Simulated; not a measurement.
Write the native input for the program that does the following.

| Property | Result |
| --- | --- |
| Task | single point |
| Functional | PBE |
| Potentials or basis | built-in PAW |
| Cutoff | 420 eV (not typed: the program's choice for these potentials) |
| k mesh | 9 × 9 × 9 |
| Occupations | fermi-dirac, width 0.05 eV |
| Spin | collinear spin, ferromagnetic start |
| Starting moments | [0.0, 0.0, 3.5, 3.5, 0.0] μB |

The system is CaCo2As2.

```xyz
5
Lattice="-2.0044 2.0044 5.0470 2.0044 -2.0044 5.0470 2.0044 2.0044 -5.0470" Properties=species:S:1:pos:R:3 pbc="T T T"
As    0.0000    0.0000    6.4250
As    0.0000    0.0000    3.6690
Co    2.0044    0.0000    2.5235
Co    0.0000    2.0044    2.5235
Ca    0.0000    0.0000    0.0000
```

The cell is a database's computed one.

These files were run (other wordings do the same):

input.yaml

```yaml
crystal:
  lattice:
    - [-2.0043614094, 2.0043614094, 5.0470084001]
    - [2.0043614094, -2.0043614094, 5.0470084001]
    - [2.0043614094, 2.0043614094, -5.0470084001]
  atoms:
    - { symbol: As, position: [0.63651616, 0.63651616, 0.0] }
    - { symbol: As, position: [0.36348384, 0.36348384, 0.0] }
    - { symbol: Co, position: [0.25, 0.75, 0.5], spin: 3.5 }
    - { symbol: Co, position: [0.75, 0.25, 0.5], spin: 3.5 }
    - { symbol: Ca, position: [0.0, 0.0, 0.0] }
hamiltonian:
  xc: pbe
  pseudopotentials: { kind: paw }
magnetization:
  spin_polarized: true
kpoints:
  mp_grid: { grid: [9, 9, 9] }
scf:
  occupations: { method: fermi_dirac, width: 0.05 }
output:
  forces: true
  stress: true
  eigenvalues: true
  write_density: true
  write_potential: true
  elf: true
  volumetric_format: npy
```

Potentials or basis: built-in PAW.

The run is started by

```bash
$ dft run input.yaml --threads 2 --pin off --max-ram 5120MiB --backend cpu --events-out ev --progress --plain --runs-dir out
```

Results of the run:

The pressure is 2.5 GPa, the largest force is 0.374 eV/Å and the band gap on the k mesh is none (metal or under the smearing width). The net moment is 1.35 μB per cell. The absolute moment is 1.48 μB per cell. The site moments are As +0.01; Co +0.66; Ca +0.01 μB.

Run time: 58 s on 2 threads of Intel(R) Xeon(R) Processor @ 2.70GHz, on a shared host, peak memory 0.74 GiB.
